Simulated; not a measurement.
PbO (started from an entry of an open crystallographic database) at its r2SCAN+rVV10 geometry, run in a plane-wave code at 2 levels of theory. (Simulation; spin polarisation is off.)

The DDH-PBE0 input:
```yaml
crystal:
  lattice:
    - [5.9308856117, 0.0, 0.0]
    - [0.0, 5.5012422457, 0.0]
    - [0.0, 0.0, 4.7082397502]
  atoms:
    - { symbol: Pb, position: [0.2297951334, -0.0107543641, 0.25] }
    - { symbol: Pb, position: [0.7702048666, 1.0107543641, 0.75] }
    - { symbol: Pb, position: [0.2297951334, 0.5107543641, 0.75] }
    - { symbol: Pb, position: [0.7702048666, 0.4892456359, 0.25] }
    - { symbol: O, position: [0.8668887855, 0.0925092814, 0.25] }
    - { symbol: O, position: [0.1331112145, 0.9074907186, 0.75] }
    - { symbol: O, position: [0.8668887855, 0.4074907186, 0.75] }
    - { symbol: O, position: [0.1331112145, 0.5925092814, 0.25] }
  host: atoms
kpoints:
  mp_grid: { grid: [4, 4, 4] }
  band_path:
    path:
      - [0.0, 0.0, 0.0]
      - [0.5, 0.0, 0.0]
      - [0.5, 0.5, 0.0]
      - [0.0, 0.5, 0.0]
      - [0.0, 0.0, 0.5]
      - [0.5, 0.0, 0.5]
      - [0.5, 0.5, 0.5]
      - [0.0, 0.5, 0.5]
      - [-0.5, 0.434896, 0.364583]
      - [0.5, 0.5, 0.35]
    npoints: 1
hamiltonian:
  xc:
    exchange: pbe
    correlation: pbe
    exx: { coeff: inverse_dielectric }
scf:
  occupations: { method: fixed }
  n_extra_bands: 6
output:
  forces: true
  stress: true
  eigenvalues: true
```

Main results, then, where recorded, the levels near the gap in eV from the Fermi energy (columns number the bands from 0), one row a point of the path (Γ, X, S, Y, Z, U, R, T, (-1/2, 0.435, 0.365), S–R (0.70)):
```
Crystal: 8 atoms, lattice volume = 153.617 Å³
Symmetry: 8 space group operations
Space group: Pbcm (ITA 57)
```
```
ε∞ on k-mesh 2×2×4 of a primitive cell: xx 6.3914, yy 6.6588, zz 7.3729; 3/Tr ε∞, of that cell with its empty space = 0.14689329814722688
Basis set: ecut = 420 eV, 3003 PW (Γ)
k-points: 27 of 64
hybrid outer 1: dexx = +1.168e-2 eV, tail = 1.85e-5 eV
hybrid outer 2: dexx = +2.200e-7 eV, tail = 3.68e-9 eV, Δε = 1.35e-3 eV, ΔF = 1.34e-2 eV/Å
hybrid outer 3: dexx = +7.492e-11 eV, tail = 2.54e-10 eV, Δε = 8.79e-6 eV, ΔF = 4.26e-5 eV/Å
hybrid SCF converged: 3 outer / 13 inner (+2 warm-up)
Free energy (F): -49894.658215 eV
Fermi energy:    7.715790 eV
--- Forces (eV/Å), atoms counted from 1 ---
  atom   1  Pb    -0.00164    -0.01644      0.00000
  atom   2  Pb      0.00164      0.01644      0.00000
  atom   3  Pb    -0.00164      0.01644      0.00000
  atom   4  Pb      0.00164    -0.01644      0.00000
  atom   5  O     -0.06490    -0.01158      0.00000
  atom   6  O       0.06490      0.01158      0.00000
  atom   7  O     -0.06490      0.01158      0.00000
  atom   8  O       0.06490    -0.01158      0.00000
--- Stress (GPa, compression-positive) ---
        1.991059       0.000000       0.000000
        0.000000       2.475820       0.000000
        0.000000       0.000000       2.370884
  P = ⅓ Tr σ = 2.2793 GPa (22.793 kbar)
```
```tsv
band_35	band_36	band_37	band_38	band_39	band_40	band_41	band_42
-2.036	-1.483	-1.280	-0.372	0.000	4.303	4.872	5.630
-1.886	-1.530	-0.605	-0.600	-0.037	3.760	4.093	4.726
-2.040	-0.664	-0.664	-0.558	-0.558	4.160	4.160	5.171
-1.974	-1.038	-1.038	-0.193	-0.193	5.164	5.164	6.014
-1.440	-0.917	-0.917	-0.276	-0.276	5.132	5.132	5.993
-1.236	-0.522	-0.522	-0.460	-0.460	4.214	4.214	4.661
-1.613	-0.586	-0.586	-0.586	-0.586	3.448	3.448	3.448
-1.630	-0.841	-0.841	-0.841	-0.841	4.422	4.422	4.422
-1.364	-0.850	-0.736	-0.325	-0.270	2.964	3.143	3.887
-1.396	-0.814	-0.814	-0.289	-0.289	3.015	3.015	4.115
```

The DDH-PBE0 gap is indirect, 2.96 eV (Γ to k = (-1/2, 0.435, 0.365)), below the direct gap of 3.23 eV at k = (-1/2, 0.435, 0.365).

PBE0. Against the first input these blocks differ (the band path and keys that only write files left aside):
```yaml
hamiltonian:
  xc: pbe0
```
(crystal.host left out)

```
Basis set: ecut = 420 eV, 3003 PW (Γ)
k-points: 27 of 64
hybrid outer 1: dexx = +5.501e-2 eV, tail = 1.53e-4 eV
hybrid outer 2: dexx = +5.427e-6 eV, tail = 5.88e-8 eV, Δε = 4.28e-3 eV, ΔF = 3.22e-2 eV/Å
hybrid outer 3: dexx = +2.186e-9 eV, tail = 8.66e-10 eV, Δε = 4.83e-5 eV, ΔF = 2.50e-4 eV/Å
hybrid SCF converged: 3 outer / 17 inner (+2 warm-up)
Free energy (F): -49895.269191 eV
Fermi energy:    7.266699 eV
--- Forces (eV/Å), atoms counted from 1 ---
  atom   1  Pb    -0.23311    -0.13534      0.00000
  atom   2  Pb      0.23311      0.13534      0.00000
  atom   3  Pb    -0.23311      0.13534      0.00000
  atom   4  Pb      0.23311    -0.13534      0.00000
  atom   5  O       0.02487      0.05709      0.00000
  atom   6  O     -0.02487    -0.05709      0.00000
  atom   7  O       0.02487    -0.05709      0.00000
  atom   8  O     -0.02487      0.05709      0.00000
--- Stress (GPa, compression-positive) ---
        0.318404       0.000000       0.000000
        0.000000       0.867036       0.000000
        0.000000       0.000000       0.867147
  P = ⅓ Tr σ = 0.6842 GPa (6.842 kbar)
```
```tsv
band_35	band_36	band_37	band_38	band_39	band_40	band_41	band_42
-2.174	-1.651	-1.320	-0.413	0.000	4.988	5.593	6.340
-2.074	-1.697	-0.665	-0.570	-0.067	4.458	4.764	5.414
-2.214	-0.691	-0.691	-0.591	-0.591	4.877	4.877	5.891
-2.151	-1.115	-1.115	-0.198	-0.198	5.909	5.909	6.789
-1.564	-1.004	-1.004	-0.293	-0.293	5.840	5.840	6.762
-1.371	-0.539	-0.539	-0.501	-0.501	4.928	4.928	5.356
-1.746	-0.606	-0.606	-0.606	-0.606	4.111	4.111	4.111
-1.772	-0.894	-0.894	-0.894	-0.894	5.125	5.125	5.125
-1.487	-0.880	-0.763	-0.341	-0.280	3.611	3.797	4.572
-1.518	-0.843	-0.843	-0.300	-0.300	3.664	3.664	4.812
```

PBE0 gives an indirect gap of 3.61 eV, from Γ to k = (-1/2, 0.435, 0.365); the least direct gap is 3.89 eV at k = (-1/2, 0.435, 0.365). The mean pressure at these positions is +0.7 GPa, compression counted positive. The stress of a hybrid is loosely converged here.

Totals of different functionals can't be compared.

Spin-orbit coupling is left out; in compounds of Pb, Bi, Tl or Hg it can lower a gap by up to about 1 eV, split its edges or invert the bands.

The meshes of the hybrids are coarse, so their gaps aren't converged to the digits shown.

Cost: 6 timed runs behind this (inputs of 8 atoms) needed 8.1 s to 2.9 min of wall time each (median 68 s), on 4 threads of Arm Neoverse V2. Of these: PBE band structure, 8.1 s; r2SCAN+rVV10 relaxation, 71 s; PBE0 single point, 2.6 min. Launch command: `dft run input.yaml --threads 4 --pin off --max-ram 7372MiB --backend cpu --events-out ev --progress --plain --runs-dir out`. Each time covers all that its run computed. The machines were shared, and the program was a development build.
